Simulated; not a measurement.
AlAs: from supercell energies to defect levels (Al on the As site)

All numbers below come from an electronic-structure code, DFT PBE, scalar-relativistic, plane waves, PAW. Settings: 420 eV cutoff, 2×2×2 k-mesh, shifted by half a step, Gaussian smearing of 0.01 eV, collinear spin in charge -1 alone.

Host crystal, relaxed:

```
CELL_PARAMETERS angstrom
4.04165 0.00000 0.00000
-2.02083 3.50017 0.00000
0.00000 0.00000 6.64117
ATOMIC_POSITIONS crystal
Al 0.33333 0.66667 0.00070
Al 0.66667 0.33333 0.50070
As 0.33333 0.66667 0.37530
As 0.66667 0.33333 0.87530
```

The Al on the As site was set at (0.333, 0.667, 0.375) of the host cell, in a supercell of 48 sites (1127 Å³), relaxed at fixed cell in each charge q. The host's Kohn–Sham gap is 1.70 eV and its static dielectric constant 11.5 (mean). For each charge: the supercell's free energy over the neutral one with q electrons exchanged at the valence band top, F(q) − F(0) + qE_v; the image-charge term; and the term that aligns the potential far from the defect with the host's.

```json
{"q": "0", "F(q) − F(0) + qE_v (eV)": "0.000", "image charge (eV)": "0.000", "alignment (eV)": "0.000"}
{"q": "-1", "F(q) − F(0) + qE_v (eV)": "0.303", "image charge (eV)": "0.171", "alignment (eV)": "0.099"}
{"q": "-2", "F(q) − F(0) + qE_v (eV)": "0.798", "image charge (eV)": "0.683", "alignment (eV)": "0.150"}
```

**Question.** Add the terms and find the levels between neighbouring charges, ε(q/q′) = [A(q′) − A(q)]/(q − q′), with and without the two corrections.

**Answer.** A(q): 0.000 eV for 0, 0.573 eV for -1, 1.632 eV for -2.
| level | corrected (eV over E_v) | uncorrected (eV) |
| --- | --- | --- |
| (0/-1) | 0.57 | 0.30 |
| (-1/-2) | 1.06 | 0.50 |

As a check, a point charge in a simple cubic cell of this volume has q²αe²/(2εL) = 0.171 q² eV (e² = 14.40 eV Å, α = 2.837, L = 10.41 Å); the shape of the real cell and the anisotropy of ε can change it somewhat. The term grows as q², so it pushes donor levels down and acceptor levels up. The program doubts the alignment for q = -2, so levels beside it are uncertain by about that term.

**Question.** Which of these charges is lowest with the Fermi level at the valence band top, at mid-gap and at the conduction band bottom?

**Answer.** The line A(q) + qE_F that lies lowest gives the charge: 0 at E_F = 0.00 eV, -1 at E_F = 0.85 eV, -2 at E_F = 1.70 eV. In charge 0, -1 the cell has partly filled levels, from a carrier spread over the host's bands, a defect level that the small cell broadens into a band, or a degenerate defect level that the symmetric start can't split, so the levels beside it are doubtful. Charges beyond those computed could lie lower near the band edges.

**Question.** The neutral defect forms at 3.85 eV with atoms taken from and returned to the elements. What are the formation energies at those three Fermi levels, and what share of sites would hold the defect at 1200 K with E_F at mid-gap, if the host still stood at that temperature?

**Answer.** E_f = E_f(0) + A(q) + qE_F = 3.85, 3.58, 2.10 eV. In the dilute limit the share is exp(−E_f/k_BT) = exp(−3.580/0.1034) = 9.2×10⁻¹⁶, leaving out degeneracy and vibrational entropy. Both elements stand at their elemental potentials, a limit that the host or competing compounds often put out of reach. The small cell and the narrow Kohn–Sham gap leave errors of tenths of an eV or more, which change the share by orders of magnitude.

Timing: 6 of the runs behind this took 1.9 s to 5.3 min of wall time each (median 72 s), on 1 to 4 threads of Arm Neoverse V1 (where recorded). For example: PBE single point, 35 s on 4 threads; PBE relaxation (3 runs), 1.8 to 5.3 min each on 4 threads. Launch command of the longest: `dft run input.yaml --threads 4 --pin off --max-ram 6144MiB --backend cpu --events-out ev --progress --plain --runs-dir out`. Each time covers all that its run computed. Some machines were shared, and the program was a development build.
